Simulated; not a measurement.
Runs of the program on MgTe. Symmetry: P6_3mc, No. 186, hexagonal system. The conventional cell has a = 4.520 Å, b = 4.520 Å, c = 7.330 Å, α = 90.00°, β = 90.00°, γ = 120.00°. Te (site symmetry 3m) has 4 Mg at 2.74 to 2.82 Å as nearest neighbours. Mg (site symmetry 3m) is surrounded by 4 Te at 2.74 to 2.82 Å.

```tsv
task	level	spin	cell	k mesh	cutoff (eV)	smearing	points for each segment of the path	gap on the mesh (eV)	pressure (GPa)	relaxed volume (Å³/atom)	largest force (eV/Å)
band structure	RPBE	off	as given	7 × 7 × 4	420	fermi-dirac 0.05 eV	14	2.75	3.7	-	0.24
relaxation of cell and atoms	BLYP	off	relaxed	7 × 7 × 4	420	fermi-dirac 0.05 eV	-	2.28	0.0	(b)	-
band structure	revPBE	off	as given	7 × 7 × 4	420	fermi-dirac 0.05 eV	14	2.71	3.4	-	0.24
band structure	PBEsol	SOC, no magnetisation	as given	5 × 5 × 3	420	fermi-dirac 0.05 eV	14	(a)	1.2	-	0.22
relaxation of cell and atoms	RPBE	off	relaxed	7 × 7 × 4	420	fermi-dirac 0.05 eV	-	2.41	0.0	35.67	-
single point	PBE	off	as given	7 × 7 × 4	420	gaussian 0.012 eV	-	2.56	2.4	-	(c)
relaxation of cell and atoms	revPBE	off	relaxed	7 × 7 × 4	420	fermi-dirac 0.05 eV	-	2.40	0.0	35.41	-
band structure	r2SCAN	off	as given	7 × 7 × 4	500	fermi-dirac 0.05 eV	14	3.27	(d)	-	0.24
band structure	BLYP	off	as given	7 × 7 × 4	420	fermi-dirac 0.05 eV	14	2.65	3.7	-	0.24
```

Alike in all rows: potentials or basis built-in PAW.

**Question.** Fill in the values left out.

**Answer.** (a) 2.21; (b) 35.74; (c) 0.23; (d) 1.7.

Caveats: spin-orbit coupling is left out, which moves the levels of the heavy elements (some runs); the PAW data sets come from PBE, with cores solved anew for the run's functional, which leaves a small shift of forces and pressure (some runs); odd divisions of the mesh miss points on the zone boundary, where band edges often lie, so the gap on the mesh can be too wide (some runs); the plane-wave basis is chosen anew once the cell has moved, so the energies of steps on either side of that aren't comparable (some runs); the volume moved by +10 % from the deposited cell, more than functionals usually miss (some runs).

A k mesh can miss the band edges, and rows without SOC leave out spin-orbit coupling on Te.

Time and hardware: 9 timed runs behind this (inputs of 4 atoms) took 4.7 s to 2.8 min of wall time each (median 33 s), on one thread of Intel Xeon at 2.3 GHz. Of these: PBE single point, 4.7 s; BLYP band structure, 24 s; BLYP cell relaxation, 28 s; RPBE cell relaxation, 34 s; revPBE band structure, 35 s; PBEsol band structure with spin-orbit coupling, 2.8 min. Launch command: `dft run input.yaml --threads 1 --pin off --max-ram 3584MiB --backend cpu --events-out ev --progress --plain --runs-dir out`. This isn't a like-for-like benchmark. The hosts were shared, and the program was a development build.
